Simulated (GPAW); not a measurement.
A calculation with GPAW 26.7.0 of NbTe2 (cli, Cartesian positions):

Contents of NbTe2.xyz:

```xyz
3
Lattice="3.7204640793 0.0000000000 0.0000000000 -1.8602320396 3.2220164065 0.0000000000 0.0000000000 0.0000000000 7.1482664684" Properties=species:S:1:pos:R:3 pbc="T T T"
Te    -0.0000000002      2.1480109378      1.8182886009
Te     1.8602320399      1.0740054687      5.3299778675
Nb     0.0000000000      0.0000000000      0.0000000000
```

Potentials or basis: GPAW PAW data sets (gpaw-data 1.2.1), pw.

Launch:

```console
$ OMP_NUM_THREADS=1 gpaw run NbTe2.xyz -p 'mode=PW(600),xc=PBE,kpts={size:(8,8,4),gamma:True},occupations={name:fermi-dirac,width:0.05},nbands=25,convergence={density:1e-05,energy:1e-05},maxiter=150,txt=gpaw.txt' --properties efs -w gs.gpw
```

Measurements of this composition are mostly on another form, of space group No. 12.

Q: Write the same calculation in another form: ASE script, structure typed inline.

A: As run:

Contents of run.py:

```python
from ase import Atoms
from ase.dft.bandgap import bandgap
from ase.io import write
from ase.units import GPa
from gpaw import GPAW, PW

atoms = Atoms(['Te', 'Te', 'Nb'],
              cell=[[3.7204640793, 0.0, 0.0],
                    [-1.8602320396, 3.2220164065, 0.0],
                    [0.0, 0.0, 7.1482664684]],
              scaled_positions=[[0.3333333333, 0.6666666667, 0.25436777],
                                [0.6666666667, 0.3333333333, 0.74563223],
                                [0.0, 0.0, 0.0]],
              pbc=True)

calc = GPAW(mode=PW(600),
            xc='PBE',
            kpts={'size': (8, 8, 4), 'gamma': True},
            occupations={'name': 'fermi-dirac', 'width': 0.05},
            nbands=25,
            convergence={'density': 1e-05, 'energy': 1e-05},
            maxiter=150,
            txt='gpaw.txt')
atoms.calc = calc
energy = atoms.get_potential_energy()
forces = atoms.get_forces()
stress = atoms.get_stress()
calc.write('gs.gpw')
write('result.traj', atoms)
print(f'Energy: {energy:.6f} eV')
print('Forces (eV/A):')
print(forces.round(4))
print('Stress (GPa):', (stress / GPa).round(3))
print('Fermi level:', round(calc.get_fermi_level(), 4), 'eV')
print(f'Gap: {bandgap(calc)[0]:.4f} eV, direct: {bandgap(calc, direct=True)[0]:.4f} eV')
```

Potentials or basis: GPAW PAW data sets (gpaw-data 1.2.1), pw.

Run with:

```sh
$ OMP_NUM_THREADS=1 python run.py
```

Both were run:

|  | cli, Cartesian positions | ASE script, structure typed inline |
| --- | --- | --- |
| Pressure | -0.8 GPa | -0.8 GPa |
| Largest force | 0.040 eV/Å | 0.040 eV/Å |
| Band gap on the k mesh | none (metal or under the smearing width) | none (metal or under the smearing width) |

Keys that steer only the numerical path or the files written may differ.

Caveat: this functional lacks dispersion, which binds the layers, so the pressure and a relaxed spacing across them are unreliable.

Cost: two timed runs behind this (PBE single point; inputs of 3 atoms) took 46 s of wall time each, on one thread of Arm Neoverse V2. The hosts were shared, so the times are rough.
